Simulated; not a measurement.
# Zr2Al4C5 under changes of volume

One of the cells (11.857 Å³/atom); the others are scaled copies at fixed shape and fractional positions:

```
CELL_PARAMETERS angstrom
1.66084 0.95889 13.64930
-1.66084 0.95889 13.64930
0.00000 -1.91778 13.64930
ATOMIC_POSITIONS crystal
Zr 0.10160 0.10160 0.10160
Zr 0.37020 0.37020 0.37020
Al 0.54980 0.54980 0.54980
Al 0.93040 0.93040 0.93040
Al 0.64800 0.64800 0.64800
Al 0.82480 0.82480 0.82480
C 0.87170 0.87170 0.87170
C 0.60070 0.60070 0.60070
C 0.46970 0.46970 0.46970
C 0.73400 0.73400 0.73400
C 0.00000 0.00000 0.00000
```

| Quantity | Value |
| --- | --- |
| Program | unnamed code |
| Functional | PBE |
| Potentials or basis | built-in PAW |
| Cutoff | 420 eV (not typed: the program's choice for these potentials) |
| k mesh | 9 × 9 × 9 |
| Occupations | fermi-dirac, width 0.05 eV |
| Spin | no spin polarisation |

```csv
volume (Å³/atom),energy over the lowest point (meV/atom),pressure (GPa),largest force (eV/Å)
11.145,54.68,18.8,1.336
11.383,30.70,13.7,1.220
11.620,14.04,8.9,1.111
11.857,4.01,4.7,1.008
12.094,0.00,0.8,0.911
12.331,?,?,?
12.568,7.85,-5.9,0.733
```

**Question.** What does the run at 12.331 Å³/atom give?

**Answer.** Energy over the lowest point 1.45 meV/atom; pressure -2.7 GPa; largest force 0.819 eV/Å.

Worked out: A Birch-Murnaghan fit of order 3 (a polynomial in V^(-2/3)) to the other rows has its minimum at 12.15 Å³/atom with B0 = V·E''(V) = 185 GPa and B' = 3.8 at fixed shape and positions, which overstates the stiffness. It gives 1.43 meV/atom at 12.331 Å³/atom, against the run's 1.45, and -dE/dV = -2.7 GPa, against -2.7.

Energies are extrapolated to zero smearing.

Caveats: forces of over 1 eV/Å show positions far from the minimum, so gaps and moduli don't describe the material at rest (some runs).

Time and hardware: 7 timed runs behind this (PBE single point; inputs of 11 atoms) took 8.4 to 16 s of wall time each (median 9.5 s), on 4 threads of Arm Neoverse V2. Launch command: `dft run input.yaml --threads 4 --pin off --max-ram 11264MiB --backend cpu --events-out ev --progress --plain --runs-dir out`. The hosts were shared, and the program was a development build.
